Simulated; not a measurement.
Wanted: the native input for a run.

| Property | Result |
| --- | --- |
| Task | relaxation of cell and atoms |
| Functional | revPBE |
| Dispersion | D4 |
| Potentials or basis | built-in PAW |
| Cutoff | 420 eV (not typed: the program's choice for these potentials) |
| k mesh | 10 × 10 × 10 |
| Occupations | fermi-dirac, width 0.05 eV |
| Spin | collinear spin, ferromagnetic start |
| Starting moments | [3.0, 0.0, 0.0, 0.0] μB |

Crystal: NaCrO2.

```
Cr Na O
1.0
     1.49540    0.86337    5.25411
    -1.49540    0.86337    5.25411
     0.00000   -1.72674    5.25411
Cr Na O
1 1 2
Direct
  0.00000 0.00000 0.00000
  0.50000 0.50000 0.50000
  0.73280 0.73280 0.73280
  0.26720 0.26720 0.26720
```

The cell is a database's computed one.

One way to write it, as run:

input.yaml

```yaml
crystal:
  lattice:
    - [1.4954021916, 0.8633708579, 5.2541103959]
    - [-1.4954021916, 0.8633708579, 5.2541103959]
    - [0.0, -1.7267417157, 5.2541103959]
  atoms:
    - { symbol: Cr, position: [0.0, 0.0, 0.0], spin: 3.0 }
    - { symbol: Na, position: [0.5, 0.5, 0.5] }
    - { symbol: O, position: [0.73280372, 0.73280372, 0.73280372] }
    - { symbol: O, position: [0.26719628, 0.26719628, 0.26719628] }
hamiltonian:
  xc: revpbe
  pseudopotentials: { kind: paw }
  dispersion: d4
magnetization:
  spin_polarized: true
kpoints:
  mp_grid: { grid: [10, 10, 10] }
scf:
  occupations: { method: fermi_dirac, width: 0.05 }
output:
  forces: true
  stress: true
relax:
  f_tol: 0.01
  max_steps: 40
  cell: { stress_tol: 0.05 }
```

Potentials or basis: built-in PAW.

The run is started by

```sh
$ dft run input.yaml --threads 2 --pin off --max-ram 5632MiB --backend cpu --events-out ev --progress --plain --runs-dir out
```

It gave:

- Relaxed volume: 10.39 Å³/atom
- Relaxed cell: a = 5.591 Å, b = 5.591 Å, c = 5.591 Å, α = 31.18°, β = 31.18°, γ = 31.18°
- Space group after relaxing (to 0.05 Å): R-3m (No. 166)
- Energy gained by relaxing: 1.8 meV/atom
- Ionic steps: 7
- Pressure after relaxing: 0.0 GPa
- Band gap on the k mesh: 1.50 eV
- Net moment: 3.00 μB per cell
- Absolute moment: 3.06 μB per cell
- Site moments: Cr +2.45; Na +0.00; O +0.02 μB

Caveat: the plane-wave basis is chosen anew once the cell has moved, so the energies of steps on either side of that aren't comparable; the pressure holds a Pulay correction of +0.6 GPa for the finite cutoff; a cell with one magnetic atom can't hold antiferromagnetic order, which such compounds often take; the PAW data sets come from PBE, with cores solved anew for the run's functional, which leaves a small shift of forces and pressure.

It took 28 s on 2 threads of Intel(R) Xeon(R) Platinum 8488C (Sapphire Rapids), on a shared host, peak memory 0.54 GiB.
